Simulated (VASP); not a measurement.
Write the native input for VASP 6.6.1 that does the following.

```
Task                   : single point
Functional             : PBE
Potentials or basis    : VASP PAW PBE potentials, release 64 (Ga_d, N)
Cutoff                 : 520 eV
k mesh                 : 12 × 12 × 12
Occupations            : fermi-dirac, width 0.02 eV
Spin                   : no spin polarisation
Dipole correction      : no
Further INCAR settings : ALGO = Normal; EDIFF = 1e-07; NBANDS = 16
```

The structure of GaN lies in POSCAR:

```
GaN
1.0
    0.0000000000      1.9925000000      1.9925000000
    1.9925000000      0.0000000000      1.9925000000
    1.9925000000      1.9925000000      0.0000000000
Ga N
1 1
Direct
    0.5000000000      0.5000000000      0.5000000000
    0.0000000000      0.0000000000      0.0000000000
```

Measurements of this composition are mostly on another form, of space group No. 186.

One way to write it, as run:

INCAR

```
PREC = Accurate
ENCUT = 520
EDIFF = 1E-7
ISMEAR = -1
SIGMA = 0.02
LREAL = False
LASPH = True
NELM = 80
ALGO = Normal
ISIF = 2
LWAVE = False
LCHARG = False
GGA = PE
NBANDS = 16
```

KPOINTS

```
regular mesh
0
Gamma
  12 12 12
```

Potentials or basis: VASP PAW PBE potentials, release 64 (Ga_d, N).

Launch:

```bash
$ cat potpaw_PBE.64/Ga_d/POTCAR potpaw_PBE.64/N/POTCAR > POTCAR
$ mpirun -np 1 vasp_std > vasp.out
```

It gave:

```
Pressure               : 70.3 GPa
Band gap on the k mesh : 1.81 eV, indirect (least direct gap 5.21 eV)
```

Caveat: the pressure on the cell as given is tens of GPa.

Wall time 14 s on 1 thread of AMD EPYC 9R45 96-Core Processor (Zen 5) (shared host), peak memory 0.12 GiB.
